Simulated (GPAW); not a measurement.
The system is TiAs.

```
CELL_PARAMETERS angstrom
3.65000 0.00000 0.00000
-1.82500 3.16099 0.00000
0.00000 0.00000 12.30000
ATOMIC_POSITIONS crystal
As 0.66667 0.33333 0.25000
As 0.33333 0.66667 0.75000
As 0.00000 0.00000 0.50000
As 0.00000 0.00000 0.00000
Ti 0.66667 0.33333 0.87500
Ti 0.33333 0.66667 0.37500
Ti 0.66667 0.33333 0.62500
Ti 0.33333 0.66667 0.12500
```

Base run:

* Program: GPAW 26.7.0
* Functional: PBEsol
* Potentials or basis: PAW data sets generated in the run's folder for this functional
* Cutoff: 600 eV
* Basis: pw
* k mesh: 6 × 6 × 2
* Occupations: fermi-dirac, width 0.05 eV
* Spin: no spin polarisation

Its results: pressure -5.9 GPa; largest force 0.883 eV/Å.

**Question.** The run is repeated on the same cell with these changes: functional from PBEsol to LDA; potentials or basis from PAW data sets generated in the run's folder for this functional to the program's PAW data sets (release 1.2.1) made for this functional. What comes out?

**Answer.** Pressure -9.1 GPa; largest force 0.857 eV/Å.

Wall times with 8 atoms in the input: LDA band structure, 7 min; PBEsol band structure, 7.3 min. They ran on one thread of Arm Neoverse V1. Each time covers all that its run computed. The hosts were shared, so the times are rough.
